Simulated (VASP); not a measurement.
Input of a VASP 6.6.1 run:

The input INCAR:

```
PREC = Accurate
ENCUT = 600
EDIFF = 1E-6
ISMEAR = 1
SIGMA = 0.1
LREAL = False
LASPH = True
NELM = 150
ALGO = Normal
ISIF = 3
LWAVE = False
LCHARG = False
ISPIN = 2
MAGMOM = 7 -7 0 0
LORBIT = 11
LMAXMIX = 6
GGA = PE
IBRION = 2
NSW = 90
EDIFFG = -0.01
AMIX = 0.2
BMIX = 1E-4
AMIX_MAG = 0.8
BMIX_MAG = 1E-4
KPAR = 2
```

The input KPOINTS:

```
Automatic mesh
0
Gamma
  12 12 12
```

File POSCAR:

```
GdN
1.0
   -2.4995000000     -2.4995000000      4.9990000000
   -4.9990000000     -2.4995000000      2.4995000000
   -2.4995000000     -4.9990000000      2.4995000000
Gd N
2 2
Direct
    0.0000000000      0.0000000000      0.0000000000
    0.5000000000      0.5000000000      0.5000000000
    0.2500000000      0.2500000000      0.2500000000
    0.7500000000      0.7500000000      0.7500000000
```

Potentials or basis: VASP PAW PBE potentials, release 64 (Gd, N).

Launch:

```bash
$ cat potpaw_PBE.64/Gd/POTCAR potpaw_PBE.64/N/POTCAR > POTCAR
$ mpirun -np 2 vasp_std > vasp.out
```

Task: What does it give for the band gap on the k mesh?

Result: 0.20 eV.

Task: Predict the space group after relaxing (to 0.05 Å).

Result: Fm-3m (No. 225).

The path:
```tsv
step	energy change (eV)	largest force (eV/Å)	pressure (GPa)	volume (Å³)
1	0.0000	0.0000	-1.03	62.46
2	0.0001	0.0000	1.70	61.56
3	-0.0014	0.0000	0.20	61.97
4	-0.0015	0.0000	-0.18	62.04
5	-0.0015	0.0000	0.08	62.01
```

Caveat: spin-orbit coupling is left out, which moves the levels of the heavy elements; without U or exact exchange the f levels are misplaced, which can shift volumes. Expect the measured gap to be larger: semilocal functionals such as PBE lack the derivative discontinuity.

Time and hardware: the PBE cell relaxation behind this (4 atoms in its input) took 2.2 h (wall time) on 2 MPI ranks of Intel Xeon Platinum 8259CL (Skylake/Cascade Lake). The host was shared with other jobs, which can slow a run.
